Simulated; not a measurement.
**CuO (Tenorite): the effect of functional**

The system is CuO (Tenorite).

```
Cu O
1.0
     2.32613   -1.69981    0.00000
     2.32613    1.69981    0.00000
    -0.84432    0.00000    5.02392
Cu O
2 2
Direct
  0.50000 0.00000 0.50000
  0.00000 0.50000 0.00000
  0.41840 0.58160 0.75000
  0.58160 0.41840 0.25000
```

The cell isn't the ideal one: volume scaled by 0.98.

Alike in all runs:

| Property | Result |
| --- | --- |
| Program | unnamed code |
| Task | single point |
| Potentials or basis | all-electron LAPW, scalar-relativistic |
| Cutoff | 412 eV (chosen from the basis error) |
| Basis error allowed | 0.002 eV/atom |
| k mesh | 10 × 10 × 5 |
| Occupations | fermi-dirac, width 0.05 eV |
| Spin | no spin polarisation |

Problem. One run gave: pressure 2.5 GPa; largest force 0.22 eV/Å. Which functional did it use?
A. PBEsol
B. r2SCAN
C. LDA

Solution. B.

```csv
functional,pressure (GPa),largest force (eV/Å)
LDA,-6.0,0.40
PBEsol,0.9,0.29
r2SCAN,2.5,0.22
```

Caveats: the run has no spin polarisation.

Wall time of the runs with 4 atoms in the input: PBEsol single point, 43 s; LDA single point, 44 s; r2SCAN single point, 48 s. They ran on 2 threads of Arm Neoverse V2. Each time covers all that its run computed. The hosts were shared with other jobs. The program was a development build.
